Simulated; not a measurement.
GdTiGe

Level of theory: DFT, PBE+U (U_eff = 6 eV on Gd 4f), scalar-relativistic, collinear spin; plane waves to 420 eV with PAW datasets, Γ-centred 8×8×8 mesh, 0.05 eV Gaussian smearing; PAW files: the program's generated set soft_2.

```
CELL_PARAMETERS angstrom
-2.03658 2.03658 7.83532
2.03658 -2.03658 7.83532
2.03658 2.03658 -7.83532
ATOMIC_POSITIONS crystal
Gd 0.32477 0.32477 0.00000
Gd 0.67523 0.67523 0.00000
Ti 0.50000 0.00000 0.50000
Ti 0.00000 0.50000 0.50000
Ge 0.11942 0.11942 0.00000
Ge 0.88058 0.88058 0.00000
```

The chain of runs began from a cell as deposited in COD, expanded in volume.

Magnetic state: ferromagnetic, site spin moments Gd 7.30; Ti 0.77; Ge -0.06 μB.

The cell is relaxed to zero pressure at this level.

Path: Γ–X–P–N–Γ–M–S | S0–Γ | X–R | G–M, with Γ = (0.000, 0.000, 0.000), X = (0.000, 0.000, 0.500), P = (0.250, 0.250, 0.250), N = (0.000, 0.500, 0.000), M = (0.500, 0.500, -0.500), S = (0.267, 0.733, -0.267), S0 = (-0.267, 0.267, 0.267), R = (-0.034, 0.034, 0.500), G = (0.500, 0.500, -0.034) in reciprocal vectors of the calculation's cell.

Is it a metal or an insulator, and if it has a gap, where are the band edges on this path?

A metal: bands cross the Fermi level.

Bands as a text map, energy in eV from the Fermi level (dashes), each leg drawn with the same width, + spin up, o spin down, # both:
```
  5.57 | o+##############o+oo +  #o   +++oooo #+#+  oooo#o  ###########o#o oo
  5.14 |++#oo#ooooooooooo#o######+##++ ooo####oo#o####++ #++ooooooooooo#oo###
  4.71 |o#oo#+#+++#ooooooo# #ooo###ooooo##oooo+ o#oo####+#oo+++++++++ oo#+ oo
  4.29 |o###+++#####################oo##o####+ #####ooooo#oo#################
  3.86 |#####################+#oooo######ooooo####+++#oooo#################oo
  3.43 |#####oo###############################oo####o###o#################o##
  3.00 |####oo#######+++oooo##################o#######################++#####
  2.57 |+#####oooooooooo## o###+###+++++########++++ +####++ooooooooo#ooo####
  2.14 |++###oooooooooooo###o oo#++++++++########oooooo#++++oooooooooo#o#####
  1.71 |oo ++#####################ooooooo++++#####oooo##oooo###############++
  1.29 | +## +++++++++++++#o###++#o   +++############+++o   +++++++++++#o####
  0.86 |+## ooooooooooooooo######+#+++ oo     ##########+#++ooooooooooo###+  
  0.43 |o#o#ooooooooooooooo###ooo##oooooo############ooo##oooooooooooooo#+###
  0.00 |oo#-#-o--------ooo#++++++-o#ooo######++++o++++++oo#o---------oo#o####
 -0.43 |+#++#############+##+++++###+++#####+###++++++++###+############++###
 -0.86 | ###+++++++++++++++ oooo#+#+        ooo ####ooo#+#+ ++++++++++++##o  
 -1.29 |##### #####++++++o###################+##++####o##############+oo+++##
 -1.71 |+############ooo####++++++##++++++########+++++++#++############oo###
 -2.14 |oo###oo############ooo   o#ooooooo##ooo     o  o##oo#########+####o##
 -2.57 |++++##++++++++++++++++#oo#++++++++++++#ooo##+oo#+++++++++++  +####+++
 -3.00 |   +##ooooooooooooooo o#++            +###ooo#++    oooooooooo++o+   
 -3.43 |   o+++++++++++++##  o ##o            o#oo   +oo    ++++++++++oo+oo  
 -3.86 |ooo+            +++####   oooooooooooo++++###o  oooo         +++++ oo
 -4.29 |  +                ++++++++     ++++++   ++++++++                 +++
 -4.71 |++                         +++++                 +++                 
 -5.14 |                                                                     
 -5.57 |                                                                     
 -6.00 |                                                                     
        Γ      X      P      N      Γ      M      SS       ΓX      RG       M
```

With a Hubbard U or exact exchange the result depends on the state in which the open shell ends, and a lower one can't be excluded. Spin–orbit coupling, which matters for such heavy elements, is left out. Site moments are of spin, integrated over atomic spheres.

Cost: a run of the calculation behind this (6 atoms in its input, 2 SCF iterations) took 1.9 min of wall time on 4 threads of Arm Neoverse V1, with a peak memory of 2.7 GiB. Launch command: `dft run input.yaml --threads 4 --pin off --max-ram 8192MiB --backend cpu --events-out ev --progress --plain --runs-dir out`. The host was shared, and the program was a development build.
